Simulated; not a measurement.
## NaCoO$_{2}$ (R-3m): from strained cells to moduli

```
Na Co O
1.0
     1.44493    0.83423    5.12200
    -1.44493    0.83423    5.12200
     0.00000   -1.66846    5.12200
Na Co O
1 1 2
Direct
  0.00000 0.00000 0.00000
  0.50000 0.50000 0.50000
  0.22915 0.22915 0.22915
  0.77085 0.77085 0.77085
```

Conventional cell: a = 2.890 Å, b = 2.890 Å, c = 15.366 Å, α = 90.00°, β = 90.00°, γ = 120.00°. Na (atom 1) is surrounded by 6 O at 2.31 Å. Around Co (atom 2) lie 6 O at 1.93 Å. O (atom 3) has 3 Co at 1.93 Å as nearest neighbours.

Unless marked otherwise, the numbers come from PBEsol, all-electron LAPW, scalar-relativistic. k mesh 8×8×8, strains of ±0.008, fixed occupations, basis error target 0.5 meV/atom. The cell was relaxed by PAW under this functional. The structure is one entry of a database and needn't be the stable phase.

The cell is trigonal and carries a residual pressure of -0.05 GPa at this level. Each strain component that symmetry leaves independent is applied at ±0.008, the ions relax wherever a strain frees them, and the stress (tension positive, GPa) is read. Shears are engineering strains, γ = 2ε.

```csv
strain,size,σxx,σyy,σzz,σyz,σxz,σxy
xx,-0.008,-2.6597,-0.6982,-0.6114,-0.2009,0.0000,0.0000
xx,+0.008,2.6873,0.7916,0.6136,0.1729,0.0000,0.0000
zz,-0.008,-0.5694,-0.5694,-1.8209,0.0000,0.0000,0.0000
zz,+0.008,0.6546,0.6546,1.8086,0.0000,0.0000,0.0000
yz,-0.008,-0.1265,0.2409,0.0061,-0.5955,0.0000,0.0000
yz,+0.008,0.2466,-0.1326,0.0059,0.6144,0.0000,0.0000
```

A central difference gives one constant, for example C11 ≈ (2.6873 − (-2.6597))/(0.016) = 334.2 GPa; the program then imposes the crystal's symmetry on the whole matrix.

**Question.** What are the independent elastic constants?

**Answer.** C11 = 334.2, C12 = 93.1, C13 = 76.5, C14 = 23.4, C33 = 226.8, C44 = 75.6 GPa.

**Question.** Is the crystal stable against homogeneous strain?

**Answer.** The least eigenvalue of the 6×6 matrix is 65.7 GPa, so yes.

**Question.** What moduli does a random aggregate of grains have?

**Answer.** Voigt and Reuss bounds: B from 148.2 to 154.2 and G from 88.3 to 97.6 GPa; their means are B = 151.2 and G = 93.0 GPa. Then E = 9BG/(3B + G) = 231.4 GPa, ν = (3B − 2G)/(6B + 2G) = 0.245 and B/G = 1.63, on the brittle side of Pugh's 1.75 (a rule of thumb, made for metals; it doesn't predict ductility here).

**Question.** With the density of 5.107 g/cm³, how fast does sound travel, and what Debye temperature follows?

**Answer.** 

```json
{"direction": "x", "slow (m/s)": "3586", "middle (m/s)": "5055", "fast (m/s)": "8090"}
{"direction": "y", "slow (m/s)": "3795", "middle (m/s)": "4859", "fast (m/s)": "8115"}
{"direction": "z", "slow (m/s)": "3848", "middle (m/s)": "3848", "fast (m/s)": "6665"}
```

The mean of v⁻³ over directions and branches gives v_m = 4676 m/s and θ_D = (ħ/k_B) v_m (6π²n)^(1/3) = 663 K, n being atoms per volume. Young's modulus spans 170 to 310 GPa over directions, and the universal anisotropy index is 0.57.

**Question.** How far do the constants move if PAW replaces LAPW in the same cell?

**Answer.** 

| constant | LAPW (GPa) | PAW (GPa) | difference |
| --- | --- | --- | --- |
| C11 | 334.2 | 334.9 | 0.7 |
| C12 | 93.1 | 93.7 | 0.6 |
| C13 | 76.5 | 76.7 | 0.2 |
| C14 | 23.4 | 23.4 | 0.0 |
| C33 | 226.8 | 226.8 | 0.0 |
| C44 | 75.6 | 75.5 | -0.1 |

**Question.** How far do the constants move if all-electron PAW (datasets made for the crystal) replaces LAPW in the same cell?

**Answer.** 

```csv
constant,LAPW (GPa),all-electron PAW (datasets made for the crystal) (GPa),difference
C11,334.2,334.1,-0.1
C12,93.1,93.2,0.1
C13,76.5,76.6,0.1
C14,23.4,23.4,0.0
C33,226.8,226.7,-0.1
C44,75.6,75.5,-0.1
```

Limits of these numbers: the frozen-core PAW files of the compared runs were fitted under PBE, their cores solved anew for this functional.

Cost: 3 timed runs behind this (PBEsol elastic-constant; inputs of 4 atoms) took 69 s to 11 min of wall time each, on 2 threads of Intel Xeon Platinum 8488C (Sapphire Rapids). Launch command: `dft run input.yaml --threads 2 --pin off --max-ram 5120MiB --backend cpu --events-out ev --progress --plain --runs-dir out`. The hosts were shared, and the program was a development build.
